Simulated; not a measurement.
## Calculated gradients around a point defect for AlH3 with oxygen replacing H

Defect: oxygen replacing H, cell charge -1, 48 atoms; a supercell of AlH3 (space group Pnnm) built from a Materials Project structure (computed, not necessarily an observed phase), with all atoms left at the host's positions.

```yaml
crystal:
  lattice:
    - [0.00000, 7.34038, 5.74767]
    - [5.37912, 0.00000, 5.74767]
    - [5.37912, 7.34038, 0.00000]
  atoms:
    - { symbol: Al, position: [0.10106, 0.89894, 0.81328] }
    - { symbol: Al, position: [0.60106, 0.39894, 0.31328] }
    - { symbol: Al, position: [0.89894, 0.10106, 0.18672] }
    - { symbol: Al, position: [0.39894, 0.60106, 0.68672] }
    - { symbol: Al, position: [0.43672, 0.06328, 0.14894] }
    - { symbol: Al, position: [0.93672, 0.56328, 0.64894] }
    - { symbol: Al, position: [0.00000, 0.50000, 0.00000] }
    - { symbol: Al, position: [0.50000, 0.00000, 0.50000] }
    - { symbol: Al, position: [0.06328, 0.43672, 0.35106] }
    - { symbol: Al, position: [0.56328, 0.93672, 0.85106] }
    - { symbol: Al, position: [0.25000, 0.75000, 0.25000] }
    - { symbol: Al, position: [0.75000, 0.25000, 0.75000] }
    - { symbol: O, position: [0.04258, 0.25577, 0.04145] }
    - { symbol: H, position: [0.54258, 0.75577, 0.54145] }
    - { symbol: H, position: [0.76986, 0.23014, 0.36805] }
    - { symbol: H, position: [0.26986, 0.73014, 0.86805] }
    - { symbol: H, position: [0.48762, 0.01238, 0.31328] }
    - { symbol: H, position: [0.98762, 0.51238, 0.81328] }
    - { symbol: H, position: [0.25577, 0.04258, 0.66020] }
    - { symbol: H, position: [0.75577, 0.54258, 0.16020] }
    - { symbol: H, position: [0.06328, 0.93672, 0.23762] }
    - { symbol: H, position: [0.56328, 0.43672, 0.73762] }
    - { symbol: H, position: [0.38195, 0.11805, 0.98014] }
    - { symbol: H, position: [0.88195, 0.61805, 0.48014] }
    - { symbol: H, position: [0.29145, 0.91020, 0.29258] }
    - { symbol: H, position: [0.79145, 0.41020, 0.79258] }
    - { symbol: H, position: [0.11805, 0.38195, 0.51986] }
    - { symbol: H, position: [0.61805, 0.88195, 0.01986] }
    - { symbol: H, position: [0.01238, 0.48762, 0.18672] }
    - { symbol: H, position: [0.51238, 0.98762, 0.68672] }
    - { symbol: H, position: [0.00000, 0.00000, 0.00000] }
    - { symbol: H, position: [0.50000, 0.50000, 0.50000] }
    - { symbol: H, position: [0.23014, 0.76986, 0.63195] }
    - { symbol: H, position: [0.73014, 0.26986, 0.13195] }
    - { symbol: H, position: [0.93672, 0.06328, 0.76238] }
    - { symbol: H, position: [0.43672, 0.56328, 0.26238] }
    - { symbol: H, position: [0.91020, 0.29145, 0.50577] }
    - { symbol: H, position: [0.41020, 0.79145, 0.00577] }
    - { symbol: H, position: [0.58980, 0.20855, 0.99423] }
    - { symbol: H, position: [0.08980, 0.70855, 0.49423] }
    - { symbol: H, position: [0.45742, 0.24423, 0.45855] }
    - { symbol: H, position: [0.95742, 0.74423, 0.95855] }
    - { symbol: H, position: [0.20855, 0.58980, 0.20742] }
    - { symbol: H, position: [0.70855, 0.08980, 0.70742] }
    - { symbol: H, position: [0.24423, 0.45742, 0.83980] }
    - { symbol: H, position: [0.74423, 0.95742, 0.33980] }
    - { symbol: H, position: [0.25000, 0.25000, 0.25000] }
    - { symbol: H, position: [0.75000, 0.75000, 0.75000] }
```

Atom numbers follow the list; atoms alike are taken as one site, whose name carries the number of the first.

The defect sits at fractional position (0.0426, 0.2558, 0.0415).

Level of theory: DFT, PBE, plane waves and PAW, scalar-relativistic, 420 eV cutoff, Γ-centred 3×3×3 k-points, Fermi–Dirac smearing 0.01 eV, cell charge -1.

Conventions: |V_zz| ≥ |V_yy| ≥ |V_xx|, η = (V_xx − V_yy)/V_zz, C_Q = eQV_zz/h.

Moments used: Q(17O) = -25.58 mb; Q(27Al) = 146.6 mb; Q(2H) = 2.858 mb.

The last gradient column comes from a run on the pure host: its own cell of 24 atoms at the same lattice, PBE, 5×4×5 k-points, atoms as given. Small differences can come from the two k-meshes. The host run has forces up to 0.2 eV/Å, so its positions are off equilibrium and its gradients hang on them.

(1) What gradients do the nuclei at and around the defect feel?

Answers

(1) The run is not spin-polarised.

```tsv
site	atoms alike	distance (Å)	V_zz (10²¹ V/m²)	η	C_Q (MHz)	V_zz (η) in the pure host
O	1	0.00	3.80	0.32	-2.35	H 1.22 (0.23)
Al7	1	1.71	-4.21	0.36	-14.9	0.98 (0.16)
Al3	1	1.72	-3.10	0.31	-11.0	-0.78 (0.55)
H45	1	2.32	1.20	0.18	0.083	1.22 (0.23)
H18	1	2.38	1.49	0.04	0.103	1.50 (0.02)
H15	1	2.39	-0.66	0.75	-0.046	-0.63 (0.82)
H31	1	2.42	1.76	0.03	0.121	1.75 (0.00)
H34	1	2.43	-0.66	0.71	-0.045	-0.63 (0.82)
H21	1	2.43	1.50	0.05	0.104	1.50 (0.02)
Al12	1	4.89	0.91	0.18	3.23	0.98 (0.16)
H14	1	5.38	1.21	0.23	0.083	1.22 (0.23)
```

The nearest sites are listed, then the nearest (where missing) and the farthest of each element: 11 of 48 sites, with |V_zz| up to 1.75 on the others.

Against the pure host, among the host's own atoms, the gradient tensor moves most on Al7 at 1.71 Å, by 3.75 along its most changed direction (V_zz from 0.98 to -4.21, now along another axis); on H14, the farthest listed (5.38 Å), it moves by 0.01. On Al7 and Al3 the largest value lies along another axis than in the host, so the two V_zz can't be compared directly.

The impurity has 2 Al at 1.71–1.72 Å, angle 134°.

The defect repeats with the cell of 48 atoms, so it feels its images. Al12 and H14 lie about as near to a second image as to the first, so V_zz and η there (zeros too) aren't those beside a lone defect. A uniform background compensates the cell's charge. The neighbours have not yet relaxed around the defect (largest force 0.88 eV/Å), and relaxing can change the values around it severalfold.

Cost: of two timed runs behind this (inputs of 24 to 48 atoms), the shorter needed 11 s of wall time and the longer 3.1 min, on 1 to 4 threads of Arm Neoverse N1 or Intel Xeon at 2.5 GHz (Skylake/Cascade Lake). Launch command of the longer: `dft run input.yaml --threads 1 --pin off --max-ram 3072MiB --backend cpu --events-out ev --progress --plain --runs-dir out`. The machines were shared, so the times are rough. The program was a development build.
